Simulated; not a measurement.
# Cr2As: the cost of one run

Computed with an electronic-structure code (DFT PBEsol, scalar-relativistic, plane waves, PAW, unless a step's input says otherwise).

## (1) The structure to begin with

It takes space group P4/nmm (No. 129, tetragonal). The conventional cell has a = 3.592 Å, b = 3.592 Å, c = 6.344 Å, α = 90.00°, β = 90.00°, γ = 90.00°. Around Cr (site symmetry -4m2) lie 4 As at 2.50 Å and 8 Cr at 2.54 to 2.73 Å. Around Cr (site symmetry 4mm) lie 5 As at 2.54 to 2.56 Å and 4 Cr at 2.73 Å. As (site symmetry 4mm) is surrounded by 9 Cr at 2.50 to 2.56 Å.

Structure file:

```cif
data_structure
_symmetry_space_group_name_H-M 'P4/nmm:1'
_symmetry_Int_Tables_number 129
_cell_length_a 3.5923
_cell_length_b 3.5923
_cell_length_c 6.3437
_cell_angle_alpha 90.000
_cell_angle_beta 90.000
_cell_angle_gamma 90.000
_cell_volume 81.86
loop_
_atom_site_label
_atom_site_type_symbol
_atom_site_symmetry_multiplicity
_atom_site_Wyckoff_symbol
_atom_site_fract_x
_atom_site_fract_y
_atom_site_fract_z
_atom_site_occupancy
Cr1 Cr 2 a 0.00000 0.00000 0.00000 1
Cr2 Cr 2 c 0.50000 0.00000 0.67500 1
As1 As 2 c 0.50000 0.00000 0.27500 1
```

The structure comes from the Crystallography Open Database.

## (2) A distortion that keeps the symmetry

The change: strain xx, yy, zz, yz, xz, xy = -0.9, -0.9, +8.1, +0.0, +0.0, +0.0 %; atoms moved by 0.25 Å root mean square, at most 0.40 Å.

File input.yaml:

```yaml
crystal:
  lattice:
    - [3.560472222, 0.0, 0.0]
    - [0.0, 3.560472222, 0.0]
    - [0.0, 0.0, 6.858427818]
  atoms:
    - { symbol: Cr, position: [0.0, 0.0, 0.0], spin: -1.05 }
    - { symbol: Cr, position: [0.5, 0.5, 0.0], spin: -1.05 }
    - { symbol: Cr, position: [0.5, 0.0, 0.7002427157], spin: 1.76 }
    - { symbol: Cr, position: [0.0, 0.5, 0.2997572843], spin: 1.76 }
    - { symbol: As, position: [0.5, 0.0, 0.3384196747] }
    - { symbol: As, position: [0.0, 0.5, 0.6615803253] }
basis:
  ecutwfc: 420
kpoints:
  mp_grid: { grid: [10, 10, 6] }
hamiltonian:
  xc: pbesol
scf:
  occupations: { method: gaussian, width: 0.1 }
output:
  forces: true
  stress: true
  eigenvalues: true
  populations: true
magnetization:
  spin_polarized: true
```

Command:

```console
$ dft run input.yaml --threads 1 --pin off --max-ram 2560MiB --backend cpu --events-out ev --progress --plain --runs-dir out
```

**Question.** How long does this run take on 1 thread of Intel Xeon 6975P-C (Granite Rapids), shared host, and how much memory does it need?

About 72 s, with a peak of 0.92 GiB.
